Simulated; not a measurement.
PdPt, 2 atoms in the cell. Symmetry: R-3m, No. 166, trigonal system. Conventional cell: a = 2.767 Å, b = 2.767 Å, c = 13.681 Å, α = 90.00°, β = 90.00°, γ = 120.00°. Pt (site symmetry -3m) is surrounded by 6 Pt at 2.77 Å and 6 Pd at 2.78 Å. Pd (site symmetry -3m) has 6 Pd at 2.77 Å and 6 Pt at 2.78 Å as nearest neighbours. The cell comes from a database or a generator and needn't be the stable form of this composition.

- Program: an electronic-structure code
- Task: relaxation of cell and atoms
- Functional: PBE
- Potentials or basis: built-in PAW
- Cutoff: 420 eV (not typed: the program's choice for these potentials)
- k mesh: 11 × 11 × 11
- Occupations: fermi-dirac, width 0.05 eV
- Spin: no spin polarisation

Potentials or basis: built-in PAW.

Run with:

```sh
$ dft run input.yaml --threads 2 --pin off --max-ram 5632MiB --backend cpu --events-out ev --progress --plain --runs-dir out
```

Hardware: 2 threads of Arm Neoverse V2, with other jobs on the host.

Estimate the wall time of this run.

It took 16 s on 2 threads of Arm Neoverse V2, on a shared host, peak memory 0.39 GiB. Counts: scf iterations 40, plane waves 609, k points 146, bands 22, ion steps 6.
